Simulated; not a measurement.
# GaP (F-43m): zero-pressure volume and bulk modulus with r²SCAN + D4

What volume and stiffness does r²SCAN + D4 give for GaP (F-43m)?

Method: DFT r²SCAN + D4, scalar-relativistic, plane waves, PAW.

**What was measured.**

From “Selective Growth of GaP Crystals on CMOS-Compatible Si Nanotip Wafers by Gas Source Molecular Beam Epitaxy”, 2024, pmc:10995952, for a bulk crystal of GaP: lattice constant a 5.4505 Å.

“Phosphorous dimerization in GaP at high pressure”, 2017, arxiv:1709.06667 reports, for a bulk crystal of GaP: bulk modulus 87.5 ± 0.6 GPa.

How close the calculation comes is told below.

**1. Starting point**

Symmetry: F-43m, No. 216, cubic system. Conventional cell: a = 5.451 Å, b = 5.451 Å, c = 5.451 Å, α = 90.00°, β = 90.00°, γ = 90.00°. Ga (site symmetry -43m) is surrounded by 4 P at 2.36 Å. P (site symmetry -43m) is surrounded by 4 Ga at 2.36 Å.

Structure file:

```cif
data_structure
_symmetry_space_group_name_H-M 'P 1'
_symmetry_Int_Tables_number 1
_cell_length_a 3.8541
_cell_length_b 3.8541
_cell_length_c 3.8541
_cell_angle_alpha 60.000
_cell_angle_beta 60.000
_cell_angle_gamma 60.000
_cell_volume 40.48
loop_
_atom_site_label
_atom_site_type_symbol
_atom_site_fract_x
_atom_site_fract_y
_atom_site_fract_z
_atom_site_occupancy
Ga1 Ga 0.00000 0.00000 0.00000 1
P1 P 0.75000 0.75000 0.75000 1
```

At PBE, an earlier run found 2.51 GPa for this cell of 20.240 Å³/atom (8×8×8 mesh), gap on the mesh 1.64 eV.

**2. At the given cell**

input.yaml reads:

```yaml
crystal:
  lattice:
    - [0.0, 2.7252500963, 2.7252500963]
    - [2.7252500963, 0.0, 2.7252500963]
    - [2.7252500963, 2.7252500963, 0.0]
  atoms:
    - { symbol: Ga, position: [0.0, 0.0, 0.0] }
    - { symbol: P, position: [0.75, 0.75, 0.75] }
basis:
  ecutwfc: 500
  ecutrho_ratio: 4
kpoints:
  mp_grid: { grid: [8, 8, 8] }
hamiltonian:
  xc: r2scan
  dispersion: d4
scf:
  occupations: { method: gaussian, width: 0.05 }
output:
  forces: true
  stress: true
  eigenvalues: true
```

Launch:

```
dft run input.yaml --threads 4 --pin off --max-ram 8192MiB --backend cpu --events-out ev --progress --plain --runs-dir out
```

The log of the run (excerpt; [...] marks lines left out):

```text
Warning: RAYON_NUM_THREADS=4 ignored (pool sized by the plan → 4); use --threads N
[...]
Pseudopotentials: kind: paw
Pseudopotential: Ga, paw, valence charge 13, recommended cutoff 500 eV (meta_gga), Ga.paw
Pseudopotential: P, paw, valence charge 5, recommended cutoff 500 eV (meta_gga), P.paw
Functional definition: r2SCAN
[...]
Crystal: 2 atoms, lattice volume = 40.481 Å³
Basis set: ecut = 500 eV, 965 PW (Γ), exchange–correlation on 120×120×120 points (64 copies of the dense FFT grid, shifted against one another)
Bands: 13, of which v1, the nominal top of the filled ones, is band 9 counted from 1 (8 counted from 0)
Symmetry: 24 space group operations
Space group: F-43m (ITA 216), of the structure as read, at distance tolerance 3.4e-5 Å
k-points: 29 of 512 (time reversal used)
[...]
SCF iter   1: F=—  HF=-4550.765189 eV  |F-HF|=—  |Δ(HF+E_count)|=         —  Δρ=8.76e-3  dr2=1.84e-2  dr2_τ=7.36e-3  ethr=1.77e-3  ⟨swp⟩=5.9  Hψ=2432  notcnv=0
[...]
SCF iter   6: F=-4550.774374 eV  HF=-4550.774374 eV  |F-HF|=6.04e-8  |Δ(HF+E_count)|=   6.18e-7  Δρ=9.71e-6  dr2=3.78e-8  dr2_τ=3.42e-9  ethr=5.56e-10  ⟨swp⟩=5.0  Hψ=2265  notcnv=0
[...]
SCF converged after 6 iterations
Free energy (F): -4550.774374 eV
[...]
E sigma→0 (E₀):  -4550.774374 eV
Fermi energy:    7.846589 eV
[...]
--- Forces (eV/Å), atoms counted from 1 ---
  atom   1  Ga    -0.00000000     0.00000000     0.00000000
  atom   2  P      0.00000000    -0.00000000    -0.00000000
[...]
--- Stress (GPa, compression-positive) ---
       -0.991536      -0.000000       0.000000
       -0.000000      -0.991536       0.000000
       -0.000000       0.000000      -0.991536
  P = ⅓ Tr σ = -0.9915 GPa (-9.915 kbar)
--- Band table (eV; the first three rows and the last of 29) ---
  k-point 0: bands = ["-8.0885", "-8.0885", "-8.0885", "-7.9760", "-7.9760", "-6.1260", "6.8999", "6.8999", "6.8999", "9.2652", "11.0728", "11.0728", "11.0728"]
[...]
```

It took 1.3 s on 4 threads of Arm Neoverse V1, shared host; peak memory 0.42 GiB.

Read off: volume 20.240 Å³/atom, pressure -0.99 GPa, mesh gap 1.89 eV.

**3. Stepping to 20.107 Å³/atom**

input.yaml, as its differences from that of step 2:

```diff
@@ -2,5 +2,5 @@
   lattice:
-    - [0.0, 2.7252500963, 2.7252500963]
-    - [2.7252500963, 0.0, 2.7252500963]
-    - [2.7252500963, 2.7252500963, 0.0]
+    - [0.0, 2.7192319665, 2.7192319665]
+    - [2.7192319665, 0.0, 2.7192319665]
+    - [2.7192319665, 2.7192319665, 0.0]
   atoms:
```

Launch:

```
dft run input.yaml --threads 4 --pin off --max-ram 8192MiB --backend cpu --events-out ev --progress --plain --runs-dir out
```

The log of the run (excerpt; [...] marks lines left out):

```text
Warning: RAYON_NUM_THREADS=4 ignored (pool sized by the plan → 4); use --threads N
[...]
Pseudopotentials: kind: paw
Pseudopotential: Ga, paw, valence charge 13, recommended cutoff 500 eV (meta_gga), Ga.paw
Pseudopotential: P, paw, valence charge 5, recommended cutoff 500 eV (meta_gga), P.paw
Functional definition: r2SCAN
[...]
Crystal: 2 atoms, lattice volume = 40.213 Å³
Basis set: ecut = 500 eV, 965 PW (Γ), exchange–correlation on 120×120×120 points (64 copies of the dense FFT grid, shifted against one another)
Bands: 13, of which v1, the nominal top of the filled ones, is band 9 counted from 1 (8 counted from 0)
Symmetry: 24 space group operations
Space group: F-43m (ITA 216), of the structure as read, at distance tolerance 3.4e-5 Å
k-points: 29 of 512 (time reversal used)
[...]
SCF iter   1: F=—  HF=-4550.765993 eV  |F-HF|=—  |Δ(HF+E_count)|=         —  Δρ=8.76e-3  dr2=1.83e-2  dr2_τ=7.57e-3  ethr=1.77e-3  ⟨swp⟩=5.8  Hψ=2417  notcnv=0
[...]
SCF iter   6: F=-4550.775551 eV  HF=-4550.775551 eV  |F-HF|=6.19e-8  |Δ(HF+E_count)|=   7.01e-7  Δρ=9.56e-6  dr2=3.62e-8  dr2_τ=3.38e-9  ethr=5.56e-10  ⟨swp⟩=5.1  Hψ=2271  notcnv=0
[...]
SCF converged after 6 iterations
Free energy (F): -4550.775551 eV
[...]
E sigma→0 (E₀):  -4550.775551 eV
Fermi energy:    7.926111 eV
[...]
--- Forces (eV/Å), atoms counted from 1 ---
  atom   1  Ga    -0.00000000     0.00000000    -0.00000000
  atom   2  P      0.00000000     0.00000000    -0.00000000
[...]
--- Stress (GPa, compression-positive) ---
       -0.411677       0.000000      -0.000000
        0.000000      -0.411677       0.000000
        0.000000       0.000000      -0.411677
  P = ⅓ Tr σ = -0.4117 GPa (-4.117 kbar)
--- Band table (eV; the first three rows and the last of 29) ---
  k-point 0: bands = ["-8.0147", "-8.0147", "-8.0147", "-7.9000", "-7.9000", "-6.0932", "6.9845", "6.9845", "6.9845", "9.4086", "11.1553", "11.1553", "11.1553"]
[...]
```

It took 1.3 s on 4 threads of Arm Neoverse V1, shared host; peak memory 0.43 GiB.

Read off: volume 20.107 Å³/atom, pressure -0.41 GPa, mesh gap 1.88 eV.

**4. Stepping to 20.015 Å³/atom**

input.yaml, as its differences from that of step 3:

```diff
@@ -2,5 +2,5 @@
   lattice:
-    - [0.0, 2.7192319665, 2.7192319665]
-    - [2.7192319665, 0.0, 2.7192319665]
-    - [2.7192319665, 2.7192319665, 0.0]
+    - [0.0, 2.7150735732, 2.7150735732]
+    - [2.7150735732, 0.0, 2.7150735732]
+    - [2.7150735732, 2.7150735732, 0.0]
   atoms:
```

Launch:

```
dft run input.yaml --threads 4 --pin off --max-ram 8192MiB --backend cpu --events-out ev --progress --plain --runs-dir out
```

The log of the run (excerpt; [...] marks lines left out):

```text
Warning: RAYON_NUM_THREADS=4 ignored (pool sized by the plan → 4); use --threads N
[...]
Pseudopotentials: kind: paw
Pseudopotential: Ga, paw, valence charge 13, recommended cutoff 500 eV (meta_gga), Ga.paw
Pseudopotential: P, paw, valence charge 5, recommended cutoff 500 eV (meta_gga), P.paw
Functional definition: r2SCAN
[...]
Crystal: 2 atoms, lattice volume = 40.029 Å³
Basis set: ecut = 500 eV, 965 PW (Γ), exchange–correlation on 120×120×120 points (64 copies of the dense FFT grid, shifted against one another)
Bands: 13, of which v1, the nominal top of the filled ones, is band 9 counted from 1 (8 counted from 0)
Symmetry: 24 space group operations
Space group: F-43m (ITA 216), of the structure as read, at distance tolerance 3.4e-5 Å
k-points: 29 of 512 (time reversal used)
[...]
SCF iter   1: F=—  HF=-4550.765954 eV  |F-HF|=—  |Δ(HF+E_count)|=         —  Δρ=8.77e-3  dr2=1.83e-2  dr2_τ=7.71e-3  ethr=1.77e-3  ⟨swp⟩=5.9  Hψ=2425  notcnv=0
[...]
SCF iter   6: F=-4550.775766 eV  HF=-4550.775766 eV  |F-HF|=7.22e-8  |Δ(HF+E_count)|=   7.76e-7  Δρ=9.95e-6  dr2=3.78e-8  dr2_τ=3.43e-9  ethr=5.56e-10  ⟨swp⟩=5.1  Hψ=2260  notcnv=0
[...]
SCF converged after 6 iterations
Free energy (F): -4550.775766 eV
[...]
E sigma→0 (E₀):  -4550.775766 eV
Fermi energy:    7.981462 eV
[...]
--- Forces (eV/Å), atoms counted from 1 ---
  atom   1  Ga    -0.00000000    -0.00000000    -0.00000000
  atom   2  P      0.00000000    -0.00000000    -0.00000000
[...]
--- Stress (GPa, compression-positive) ---
       -0.000399      -0.000000      -0.000000
        0.000000      -0.000399       0.000000
        0.000000       0.000000      -0.000399
  P = ⅓ Tr σ = -0.0004 GPa (-0.004 kbar)
--- Band table (eV; the first three rows and the last of 29) ---
  k-point 0: bands = ["-7.9633", "-7.9633", "-7.9633", "-7.8471", "-7.8471", "-6.0704", "7.0434", "7.0434", "7.0434", "9.5083", "11.2127", "11.2127", "11.2127"]
[...]
```

Run time: 1.2 s. Hardware: 4 threads of Arm Neoverse V1, shared host; peak memory 0.42 GiB.

In short: volume 20.015 Å³/atom, pressure 0.00 GPa, gap on the mesh 1.88 eV.

**5. Volume × 0.98 of the new zero**

input.yaml, as its differences from that of step 4:

```diff
@@ -2,5 +2,5 @@
   lattice:
-    - [0.0, 2.7150735732, 2.7150735732]
-    - [2.7150735732, 0.0, 2.7150735732]
-    - [2.7150735732, 2.7150735732, 0.0]
+    - [0.0, 2.6968510539, 2.6968510539]
+    - [2.6968510539, 0.0, 2.6968510539]
+    - [2.6968510539, 2.6968510539, 0.0]
   atoms:
```

Launch:

```
dft run input.yaml --threads 4 --pin off --max-ram 8192MiB --backend cpu --events-out ev --progress --plain --runs-dir out
```

The log of the run (excerpt; [...] marks lines left out):

```text
Warning: RAYON_NUM_THREADS=4 ignored (pool sized by the plan → 4); use --threads N
[...]
Pseudopotentials: kind: paw
Pseudopotential: Ga, paw, valence charge 13, recommended cutoff 500 eV (meta_gga), Ga.paw
Pseudopotential: P, paw, valence charge 5, recommended cutoff 500 eV (meta_gga), P.paw
Functional definition: r2SCAN
[...]
Crystal: 2 atoms, lattice volume = 39.228 Å³
Basis set: ecut = 500 eV, 965 PW (Γ), exchange–correlation on 120×120×120 points (64 copies of the dense FFT grid, shifted against one another)
Bands: 13, of which v1, the nominal top of the filled ones, is band 9 counted from 1 (8 counted from 0)
Symmetry: 24 space group operations
Space group: F-43m (ITA 216), of the structure as read, at distance tolerance 3.4e-5 Å
k-points: 29 of 512 (time reversal used)
[...]
SCF iter   1: F=—  HF=-4550.760124 eV  |F-HF|=—  |Δ(HF+E_count)|=         —  Δρ=8.79e-3  dr2=1.83e-2  dr2_τ=8.38e-3  ethr=1.77e-3  ⟨swp⟩=5.9  Hψ=2486  notcnv=0
[...]
SCF iter   6: F=-4550.771107 eV  HF=-4550.771107 eV  |F-HF|=9.14e-8  |Δ(HF+E_count)|=   9.62e-7  Δρ=1.06e-5  dr2=4.42e-8  dr2_τ=4.02e-9  ethr=5.56e-10  ⟨swp⟩=5.1  Hψ=2272  notcnv=0
[...]
SCF converged after 6 iterations
Free energy (F): -4550.771107 eV
[...]
E sigma→0 (E₀):  -4550.771107 eV
Fermi energy:    8.227106 eV
[...]
--- Forces (eV/Å), atoms counted from 1 ---
  atom   1  Ga    -0.00000000     0.00000000     0.00000000
  atom   2  P      0.00000000    -0.00000000     0.00000000
[...]
--- Stress (GPa, compression-positive) ---
        1.911117      -0.000000      -0.000000
       -0.000000       1.911117       0.000000
        0.000000       0.000000       1.911117
  P = ⅓ Tr σ = 1.9111 GPa (19.111 kbar)
--- Band table (eV; the first three rows and the last of 29) ---
  k-point 0: bands = ["-7.7364", "-7.7364", "-7.7364", "-7.6131", "-7.6131", "-5.9690", "7.3063", "7.3063", "7.3063", "9.9515", "11.4677", "11.4677", "11.4677"]
[...]
```

It took 1.3 s on 4 threads of Arm Neoverse V1, shared host; peak memory 0.42 GiB.

This gives: volume 19.614 Å³/atom, pressure 1.91 GPa, gap on the mesh 1.84 eV.

**6. Volume × 1.02 of the new zero**

input.yaml, as its differences from that of step 5:

```diff
@@ -2,5 +2,5 @@
   lattice:
-    - [0.0, 2.6968510539, 2.6968510539]
-    - [2.6968510539, 0.0, 2.6968510539]
-    - [2.6968510539, 2.6968510539, 0.0]
+    - [0.0, 2.7330547169, 2.7330547169]
+    - [2.7330547169, 0.0, 2.7330547169]
+    - [2.7330547169, 2.7330547169, 0.0]
   atoms:
```

Launch:

```
dft run input.yaml --threads 4 --pin off --max-ram 8192MiB --backend cpu --events-out ev --progress --plain --runs-dir out
```

The log of the run (excerpt; [...] marks lines left out):

```text
Warning: RAYON_NUM_THREADS=4 ignored (pool sized by the plan → 4); use --threads N
[...]
Pseudopotentials: kind: paw
Pseudopotential: Ga, paw, valence charge 13, recommended cutoff 500 eV (meta_gga), Ga.paw
Pseudopotential: P, paw, valence charge 5, recommended cutoff 500 eV (meta_gga), P.paw
Functional definition: r2SCAN
[...]
Crystal: 2 atoms, lattice volume = 40.830 Å³
Basis set: ecut = 500 eV, 1037 PW (Γ), exchange–correlation on 120×120×120 points (64 copies of the dense FFT grid, shifted against one another)
Bands: 13, of which v1, the nominal top of the filled ones, is band 9 counted from 1 (8 counted from 0)
Symmetry: 24 space group operations
Space group: F-43m (ITA 216), of the structure as read, at distance tolerance 3.4e-5 Å
k-points: 29 of 512 (time reversal used)
[...]
SCF iter   1: F=—  HF=-4550.762698 eV  |F-HF|=—  |Δ(HF+E_count)|=         —  Δρ=8.77e-3  dr2=1.85e-2  dr2_τ=7.11e-3  ethr=1.77e-3  ⟨swp⟩=5.9  Hψ=2409  notcnv=0
[...]
SCF iter   6: F=-4550.771428 eV  HF=-4550.771428 eV  |F-HF|=6.52e-8  |Δ(HF+E_count)|=   5.44e-7  Δρ=1.01e-5  dr2=4.15e-8  dr2_τ=3.49e-9  ethr=5.56e-10  ⟨swp⟩=5.0  Hψ=2260  notcnv=0
[...]
SCF converged after 6 iterations
Free energy (F): -4550.771428 eV
[...]
E sigma→0 (E₀):  -4550.771428 eV
Fermi energy:    7.744445 eV
[...]
--- Forces (eV/Å), atoms counted from 1 ---
  atom   1  Ga    -0.00000000     0.00000000    -0.00000000
  atom   2  P      0.00000000    -0.00000000     0.00000000
[...]
--- Stress (GPa, compression-positive) ---
       -1.716541       0.000000      -0.000000
        0.000000      -1.716541       0.000000
       -0.000000       0.000000      -1.716541
  P = ⅓ Tr σ = -1.7165 GPa (-17.165 kbar)
--- Band table (eV; the first three rows and the last of 29) ---
  k-point 0: bands = ["-8.1837", "-8.1837", "-8.1837", "-8.0740", "-8.0740", "-6.1681", "6.7914", "6.7914", "6.7914", "9.0808", "10.9666", "10.9666", "10.9666"]
[...]
```

Run time: 1.3 s. Hardware: 4 threads of Arm Neoverse V1, shared host; peak memory 0.43 GiB.

In short: volume 20.415 Å³/atom, pressure -1.72 GPa, gap on the mesh 1.91 eV.

**7. Volume × 0.96 of the new zero**

input.yaml, as its differences from that of step 6:

```diff
@@ -2,5 +2,5 @@
   lattice:
-    - [0.0, 2.7330547169, 2.7330547169]
-    - [2.7330547169, 0.0, 2.7330547169]
-    - [2.7330547169, 2.7330547169, 0.0]
+    - [0.0, 2.6783788916, 2.6783788916]
+    - [2.6783788916, 0.0, 2.6783788916]
+    - [2.6783788916, 2.6783788916, 0.0]
   atoms:
```

Launch:

```
dft run input.yaml --threads 4 --pin off --max-ram 8192MiB --backend cpu --events-out ev --progress --plain --runs-dir out
```

The log of the run (excerpt; [...] marks lines left out):

```text
Warning: RAYON_NUM_THREADS=4 ignored (pool sized by the plan → 4); use --threads N
[...]
Pseudopotentials: kind: paw
Pseudopotential: Ga, paw, valence charge 13, recommended cutoff 500 eV (meta_gga), Ga.paw
Pseudopotential: P, paw, valence charge 5, recommended cutoff 500 eV (meta_gga), P.paw
Functional definition: r2SCAN
[...]
Crystal: 2 atoms, lattice volume = 38.428 Å³
Basis set: ecut = 500 eV, 941 PW (Γ), exchange–correlation on 120×120×120 points (64 copies of the dense FFT grid, shifted against one another)
Bands: 13, of which v1, the nominal top of the filled ones, is band 9 counted from 1 (8 counted from 0)
Symmetry: 24 space group operations
Space group: F-43m (ITA 216), of the structure as read, at distance tolerance 3.4e-5 Å
k-points: 29 of 512 (time reversal used)
[...]
SCF iter   1: F=—  HF=-4550.744178 eV  |F-HF|=—  |Δ(HF+E_count)|=         —  Δρ=8.81e-3  dr2=1.82e-2  dr2_τ=9.14e-3  ethr=1.77e-3  ⟨swp⟩=6.1  Hψ=2494  notcnv=0
[...]
SCF iter   6: F=-4550.756329 eV  HF=-4550.756330 eV  |F-HF|=1.05e-7  |Δ(HF+E_count)|=   1.21e-6  Δρ=1.19e-5  dr2=5.85e-8  dr2_τ=4.86e-9  ethr=5.56e-10  ⟨swp⟩=5.2  Hψ=2279  notcnv=0
[...]
SCF converged after 6 iterations
Free energy (F): -4550.756329 eV
[...]
E sigma→0 (E₀):  -4550.756329 eV
Fermi energy:    8.478954 eV
[...]
--- Forces (eV/Å), atoms counted from 1 ---
  atom   1  Ga    -0.00000000     0.00000000     0.00000000
  atom   2  P      0.00000000    -0.00000000    -0.00000000
[...]
--- Stress (GPa, compression-positive) ---
        4.038707       0.000000      -0.000000
        0.000000       4.038707       0.000000
        0.000000       0.000000       4.038707
  P = ⅓ Tr σ = 4.0387 GPa (40.387 kbar)
--- Band table (eV; the first three rows and the last of 29) ---
  k-point 0: bands = ["-7.5025", "-7.5025", "-7.5025", "-7.3717", "-7.3717", "-5.8638", "7.5806", "7.5806", "7.5806", "10.4113", "11.7322", "11.7322", "11.7322"]
[...]
```

Wall time 1.2 s (4 threads of Arm Neoverse V1, shared host); peak memory 0.42 GiB.

In short: volume 19.214 Å³/atom, pressure 4.04 GPa, gap on the mesh 1.80 eV.

**8. Volume × 1.04 of the new zero**

input.yaml, as its differences from that of step 7:

```diff
@@ -2,5 +2,5 @@
   lattice:
-    - [0.0, 2.6783788916, 2.6783788916]
-    - [2.6783788916, 0.0, 2.6783788916]
-    - [2.6783788916, 2.6783788916, 0.0]
+    - [0.0, 2.7508023228, 2.7508023228]
+    - [2.7508023228, 0.0, 2.7508023228]
+    - [2.7508023228, 2.7508023228, 0.0]
   atoms:
```

Launch:

```
dft run input.yaml --threads 4 --pin off --max-ram 8192MiB --backend cpu --events-out ev --progress --plain --runs-dir out
```

The log of the run (excerpt; [...] marks lines left out):

```text
Warning: RAYON_NUM_THREADS=4 ignored (pool sized by the plan → 4); use --threads N
[...]
Pseudopotentials: kind: paw
Pseudopotential: Ga, paw, valence charge 13, recommended cutoff 500 eV (meta_gga), Ga.paw
Pseudopotential: P, paw, valence charge 5, recommended cutoff 500 eV (meta_gga), P.paw
Functional definition: r2SCAN
[...]
Crystal: 2 atoms, lattice volume = 41.630 Å³
Basis set: ecut = 500 eV, 1067 PW (Γ), exchange–correlation on 120×120×120 points (64 copies of the dense FFT grid, shifted against one another)
Bands: 13, of which v1, the nominal top of the filled ones, is band 9 counted from 1 (8 counted from 0)
Symmetry: 24 space group operations
Space group: F-43m (ITA 216), of the structure as read, at distance tolerance 3.5e-5 Å
k-points: 29 of 512 (time reversal used)
[...]
SCF iter   1: F=—  HF=-4550.751219 eV  |F-HF|=—  |Δ(HF+E_count)|=         —  Δρ=8.72e-3  dr2=1.85e-2  dr2_τ=6.57e-3  ethr=1.77e-3  ⟨swp⟩=5.9  Hψ=2417  notcnv=0
[...]
SCF iter   6: F=-4550.758918 eV  HF=-4550.758918 eV  |F-HF|=4.77e-8  |Δ(HF+E_count)|=   4.03e-7  Δρ=9.27e-6  dr2=3.52e-8  dr2_τ=2.91e-9  ethr=5.56e-10  ⟨swp⟩=5.0  Hψ=2259  notcnv=0
[...]
SCF converged after 6 iterations
Free energy (F): -4550.758918 eV
[...]
E sigma→0 (E₀):  -4550.758918 eV
Fermi energy:    7.516248 eV
[...]
--- Forces (eV/Å), atoms counted from 1 ---
  atom   1  Ga    -0.00000000    -0.00000000    -0.00000000
  atom   2  P      0.00000000     0.00000000    -0.00000000
[...]
--- Stress (GPa, compression-positive) ---
       -3.257062      -0.000000      -0.000000
       -0.000000      -3.257062       0.000000
       -0.000000       0.000000      -3.257062
  P = ⅓ Tr σ = -3.2571 GPa (-32.571 kbar)
--- Band table (eV; the first three rows and the last of 29) ---
  k-point 0: bands = ["-8.3975", "-8.3975", "-8.3975", "-8.2940", "-8.2940", "-6.2624", "6.5494", "6.5494", "6.5494", "8.6683", "10.7291", "10.7291", "10.7291"]
[...]
```

Wall time 1.3 s (4 threads of Arm Neoverse V1, shared host); peak memory 0.43 GiB.

This gives: volume 20.815 Å³/atom, pressure -3.26 GPa, gap on the mesh 1.93 eV.

**9. Energy and pressure against volume**

Energies have the smearing extrapolated to zero and count from the lowest point.

```
volume (Å³/atom)  energy (meV/atom)  pressure (GPa)
          19.214               9.72            4.04
          19.614               2.33            1.91
          20.015               0.00            0.00
          20.415               2.17           -1.72
          20.815               8.42           -3.26
```

volume (Å³/atom), energy (meV/atom) and a bar:
```
    19.21        9.7 ##############################
    19.61        2.3 #######
    20.01        0.0 
    20.41        2.2 #######
    20.82        8.4 ##########################
```

**10. What came out**

```
         quantity           value
               V0  20.014 Å³/atom
               B0          90 GPa
  gap on the mesh         1.88 eV
dispersion energy   -147 meV/atom
      time in all           8.8 s
```

What this shows: r²SCAN + D4 puts the minimum at 20.01 Å³/atom, -1.1 % from the cell given, which stood at 2.5 GPa under PBE, with a bulk modulus of 90 GPa. Against the measured lattice constant a of GaP, 5.4505 Å (quoted in “Selective Growth of GaP Crystals on CMOS-Compatible Si Nanotip Wafers by Gas Source Molecular Beam Epitaxy”, 2024, pmc:10995952), the calculated 5.430 Å is off by -0.4 %. The calculation is for 0 K without zero-point motion. A measured bulk modulus of GaP is 87.5 GPa (“Phosphorous dimerization in GaP at high pressure”, 2017, arxiv:1709.06667); the calculated 90 GPa misses it by +3.4 %.
